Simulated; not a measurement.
Ge2Sb2Te5: a faulty run and its cure

Intended: Ge2Sb2Te5, PBE, plane waves and PAW. The input:

```yaml
crystal:
  lattice:
    - [6.839136, -3.066006, 0.0]
    - [6.839136, 3.066006, 0.0]
    - [-6.830977, 0.0, 6.847609]
  atoms:
    - { symbol: Ge, position: [0.497343, 0.497343, 0.011044] }
    - { symbol: Ge, position: [0.284287, 0.284287, 0.18783] }
    - { symbol: Sb, position: [0.11187, 0.11187, 0.417352] }
    - { symbol: Sb, position: [0.901708, 0.901708, 0.587873] }
    - { symbol: Te, position: [0.399959, 0.399959, 0.597118] }
    - { symbol: Te, position: [0.206519, 0.206519, 0.809803] }
    - { symbol: Te, position: [0.008324, 0.008324, 0.006435] }
    - { symbol: Te, position: [0.795288, 0.795288, 0.196112] }
    - { symbol: Te, position: [0.594702, 0.594702, 0.386433] }
basis:
  ecutwfc: 420
kpoints:
  mp_grid: { grid: [8, 8, 6] }
hamiltonian:
  xc: scan2
scf:
  occupations: { method: gaussian, width: 0.01 }
output:
  forces: true
  stress: true
  eigenvalues: true
```

Command:

```bash
dft run input.yaml --threads 2 --pin off --max-ram 5120MiB --backend cpu --events-out ev --progress --plain --runs-dir out
```

From the log:

```text
Error: YAML parse error: error: line 21 column 7: hamiltonian.xc: unknown variant `scan2`, expected one of `lda`, `lda-pw`, `pw92`, `pbe`, `pbesol`, `rpbe`, `revpbe`, `blyp`, `pbe0`, `revpbe0`, `b3lyp`, `b3lyp5`, `hse06`, `wpbeh`, `hiss`, `lc_wpbe`, `cam_b3lyp`, `hf`, `r2scan`, `r2scanh`, `r2scan0`, `r2scan50`
  --> <input>:21:7
   |
19 |   mp_grid: { grid: [8, 8, 6] }
20 | hamiltonian:
21 |   xc: scan2
   |       ^ hamiltonian.xc: unknown variant `scan2`, expected one of `lda`, `lda-pw`, `pw92`, `pbe`, `pbesol`, `rpbe`, `revpbe`, `blyp`, `pbe0`, `revpbe0`, `b3lyp`, `b3lyp5`, `hse06`, `wpbeh`, `hiss`, `lc_wpbe`, `cam_b3lyp`, `hf`, `r2scan`, `r2scanh`, `r2scan0`, `r2scan50`
22 | scf:
23 |   occupations: { method: gaussian, width: 0.01 }
   |
```

Question: Which fault does the input hold?
A. A relaxation cut at too few steps
B. Starting moments without spin polarisation
C. A functional's name that the program doesn't know
D. A key that the program doesn't know
E. Lattice vectors converted from bohr twice

Answer: C. The name isn't in the program's list. The cure is a listed name.

Fix:

```diff
 hamiltonian:
-  xc: scan2
+  xc: pbe
```

The mended run converges, with a largest force of 0.153 eV/Å, a pressure of -0.07 GPa.

Time of the mended run: 5.1 min on 2 threads of Intel(R) Xeon(R) Processor @ 2.50GHz (Skylake/Cascade Lake), with other jobs on the host, peak memory 1.9 GiB.